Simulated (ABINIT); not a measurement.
# SnTe: equation of state with rPW86PBE

Crystal: SnTe.

```
Te Sn
1.0
     0.00000    3.15085    3.15085
     3.15085    0.00000    3.15085
     3.15085    3.15085    0.00000
Te Sn
1 1
Direct
  0.50000 0.50000 0.50000
  0.00000 0.00000 0.00000
```

```yaml
Program: ABINIT 10.8.3 (patched build)
Task: equation of state
Functional: rPW86PBE
Potentials_or_basis: JTH PAW PBE v2.0
Cutoff: 408 eV
k_mesh: 7 × 7 × 7
Occupations: fermi-dirac, width 0.05 eV
Spin: no spin polarisation
Fine-grid_cutoff: 816.342 eV
Exchange_and_correlation_inside_the_PAW_spheres: full angular mesh (pawxcdev 0, this build's default; the released program takes 1)
```

* Equilibrium volume: 35.19 Å³/atom (rough: see the caveat)
* Bulk modulus: 37 GPa (rough)

Energy against volume, from the lowest point:
```csv
volume (Å³/atom),energy (meV/atom)
29.404,134.10
30.030,99.47
30.656,70.38
31.281,46.33
31.907,26.83
32.532,11.50
33.158,0.00
```

Wall time 83 s on 1 thread of Arm Neoverse V2, with other jobs on the host, peak memory 0.14 GiB.

Caveat: the cutoff is too short for stress, so the log's stress isn't used; pressures at fixed basis lie under the slope of the energies; the minimum lies near or beyond the end of the volumes run; the PAW data sets were made with another functional, which shifts forces and pressure a little. The run has no spin-orbit coupling, so splittings on Te are missing.
